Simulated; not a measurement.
Here is a calculation.

The input input.yaml:

```yaml
crystal:
  lattice:
    - [0.0, 3.838, 3.838]
    - [3.838, 0.0, 3.838]
    - [3.838, 3.838, 0.0]
  atoms:
    - { symbol: Se, position: [0.0, 0.0, 0.0] }
    - { symbol: K, position: [0.75, 0.75, 0.75] }
    - { symbol: K, position: [0.25, 0.25, 0.25] }
kpoints:
  mp_grid: { grid: [6, 6, 6] }
  band_path:
    path:
      - [0.0, 0.0, 0.0]
      - [0.5, 0.0, 0.5]
      - [0.5, 0.25, 0.75]
      - [0.375, 0.375, 0.75]
      - [0.0, 0.0, 0.0]
      - [0.5, 0.5, 0.5]
      - [0.625, 0.25, 0.625]
      - [0.5, 0.25, 0.75]
    npoints: 10
scf:
  occupations: { method: fermi_dirac, width: 0.05 }
hamiltonian:
  xc: pbesol
  pseudopotentials: { kind: all_electron, lapw: { basis_error: 0.002 } }
output:
  forces: true
  stress: true
  eigenvalues: true
```

Potentials or basis: all-electron LAPW, scalar-relativistic.

Command:

```console
$ dft run input.yaml --threads 2 --pin off --max-ram 8192MiB --backend cpu --events-out ev --progress --plain --runs-dir out
```

(1) Estimate the pressure.

(2) What does it give for the band gap along the path?

(3) Predict the band gap on the k mesh.

Results:

(1) -0.4 GPa.

(2) 2.06 eV, indirect (least direct gap 2.19 eV).

(3) 2.06 eV, indirect (least direct gap 2.19 eV).

Time and hardware: a run of the PBEsol band structure behind this (3 atoms in its input) needed 6.1 s of wall time on 2 threads of Arm Neoverse V1, with a peak memory of 0.25 GiB. The host was shared with other jobs. The program was a development build.
